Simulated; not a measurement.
## ³³S NMR of the central transition in Ba₂SiS₄

Cell: a Materials Project structure (computed, not necessarily an observed phase), taken as it stands.

Space group Pnma (No. 62); a = 8.9836, b = 6.8232, c = 12.2551 Å.

```csv
site,Wyckoff,site symmetry,x,y,z
Ba1,4c,.m.,0.4820,0.2500,0.8279
Ba5,4c,.m.,0.1318,0.2500,0.0824
Si,4c,.m.,0.2306,0.2500,0.4238
S13,8d,1,0.8225,0.9969,0.1478
S21,4c,.m.,0.0033,0.7500,0.5938
S25,4c,.m.,0.6901,0.7500,0.4127
```

One atom of each set is listed.

Level of theory: DFT, PBE, plane waves and PAW, scalar-relativistic, 420 eV cutoff, Γ-centred 3×4×3 k-points, Fermi–Dirac smearing 0.02 eV.

³³S has I = 3/2 and Q = -69.40 mb (Pyykkö 2018); at 16.4 T its Larmor frequency is ν₀ = 53.7 MHz. Only the quadrupole interaction is simulated: positions count from each site's isotropic chemical shift, and shift anisotropy, dipolar and J coupling are left out.

(1) Give C_Q, η, the quadrupolar product P_Q = |C_Q|(1 + η²/3)^½, the second-order isotropic shift and the breadth of the pattern (static powder) for each S site.

Answers

(1) 

| site | first shell | C_Q (MHz) | η | P_Q (MHz) | δ_QIS (ppm) | breadth (kHz) |
| --- | --- | --- | --- | --- | --- | --- |
| S13 | 1 Si at 2.11 Å; also 3 Ba at 3.23–3.31 Å | -14.5 | 0.11 | 14.5 | -1831 | 558 |
| S21 | 1 Si at 2.11 Å; also 2 Ba at 3.26–3.28 Å | -16.9 | 0.06 | 17.0 | -2497 | 731 |
| S25 | 1 Si at 2.13 Å; also 2 Ba at 3.12–3.33 Å | -15.5 | 0.05 | 15.5 | -2079 | 606 |

δ_QIS = −(ν_Q²/30ν₀²)[I(I+1) − 3/4](1 + η²/3) × 10⁶ ppm with ν_Q = 3|C_Q|/[2I(2I−1)]; it falls as 1/B₀² in ppm, and the breadth as 1/B₀ in kHz.

At S13, S21 and S25 V_zz points along its bond to Si (within 6°) in each case.

With ν_Q/ν₀ up to 0.16, terms beyond second order are no longer negligible.

The largest force is 0.3 eV/Å, so the atoms aren't at the calculated equilibrium and relaxing them would move these values.

Timing: the run behind this (28 atoms in its input) needed 2.3 min of wall time on one thread of Arm Neoverse V1. Launch command: `dft run input.yaml --threads 1 --pin off --max-ram 2560MiB --backend cpu --events-out ev --progress --plain --runs-dir out`. The host was shared with other jobs. The program was a development build.
